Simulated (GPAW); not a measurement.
The system is Fe.

```
Fe
1.0
    -1.44300    1.44300    1.44300
     1.44300   -1.44300    1.44300
     1.44300    1.44300   -1.44300
Fe
1
Cartesian
  0.0000 0.0000 0.0000
```

| Property | Result |
| --- | --- |
| Program | GPAW 26.7.0 |
| Task | relaxation of cell and atoms |
| Functional | BLYP |
| Potentials or basis | PAW data sets generated in the run's folder for this functional |
| Cutoff | 600 eV |
| Basis | pw |
| k mesh | 13 × 13 × 13 |
| Occupations | fermi-dirac, width 0.05 eV |
| Spin | collinear spin, ferromagnetic start |
| Starting moments | [3.0] μB |

At the start: pressure -3.1 GPa; volume 12.02 Å³/atom.

Q: Where does the relaxation end?

A: Over 3 steps the energy falls by 2.2 meV/atom and the volume is 11.78 Å³/atom (-2.0 %); space group Im-3m (No. 229, to 0.05 Å); moment 2.14 μB per cell.

Step by step:
```
step  energy change (eV)  largest force (eV/Å)  pressure (GPa)  volume (Å³)
   1              0.0000                0.0000           -3.14        12.02
   2             -0.0017                0.0000           -1.60        11.90
   3             -0.0022                0.0000            0.11        11.78
```

Final structure:
```xyz
1
Lattice="-1.4332 1.4332 1.4332 1.4332 -1.4332 1.4332 1.4332 1.4332 -1.4332" Properties=species:S:1:pos:R:3 pbc="T T T"
Fe    0.0000    0.0000    0.0000
```

Caveat: each step starts from the last one's moments, so a moment once lost doesn't come back; the real-space grid changes only in steps as the cell moves.

Run time: the BLYP cell relaxation behind this needed 54 s of wall time on one thread of Arm Neoverse V1. The host was shared, so the time is rough.
